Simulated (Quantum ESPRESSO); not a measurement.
**TiMo under changes of volume**

One of the cells (15.989 Å³/atom); the others are scaled copies at fixed shape and fractional positions:

```
Mo Ti
1.0
     1.59357   -2.36042    0.00000
     1.59357    2.36042    0.00000
     0.00000    0.00000    4.25072
Mo Ti
1 1
Direct
  0.00000 0.00000 0.00000
  0.50000 0.50000 0.50000
```

The cell comes from a database or a generator and needn't be the stable form of this composition.

| Quantity | Value |
| --- | --- |
| Program | Quantum ESPRESSO 7.5 |
| Functional | LDA |
| Potentials or basis | GBRV 1.5 LDA |
| Cutoff | 612 eV |
| Density cutoff | 4898 eV |
| k mesh | 10 × 10 × 6 |
| Occupations | fermi-dirac, width 0.05 eV |
| Spin | no spin polarisation |

```csv
volume (Å³/atom),energy over the lowest point (meV/atom),pressure (GPa)
15.030,0.00,-0.8
15.350,5.35,-4.8
15.669,?,?
15.989,37.93,-11.6
16.309,63.76,-14.5
16.629,95.12,-17.2
16.948,131.44,-19.6
```

What does the run at 15.669 Å³/atom give?

Energy over the lowest point 18.25 meV/atom; pressure -8.4 GPa.

Worked out: A Birch-Murnaghan fit of order 3 (a polynomial in V^(-2/3)) to the other rows has its minimum at 14.98 Å³/atom, just outside them, with B0 = V·E''(V) = 199 GPa and B' = 3.8 at fixed shape and positions, which overstates the stiffness. It gives 18.22 meV/atom at 15.669 Å³/atom, against the run's 18.25, and -dE/dV = -8.2 GPa, against -8.4.

Energies are extrapolated to zero smearing.

Time and hardware: 7 timed runs behind this (LDA single point; inputs of 2 atoms) needed 26 to 31 s of wall time each (median 28 s), on 2 MPI ranks of Arm Neoverse V2. Launch command: `OMP_NUM_THREADS=1 mpirun -n 2 pw.x -nk 2 -in pw.in > pw.out`. The hosts were shared with other jobs, which can slow a run.
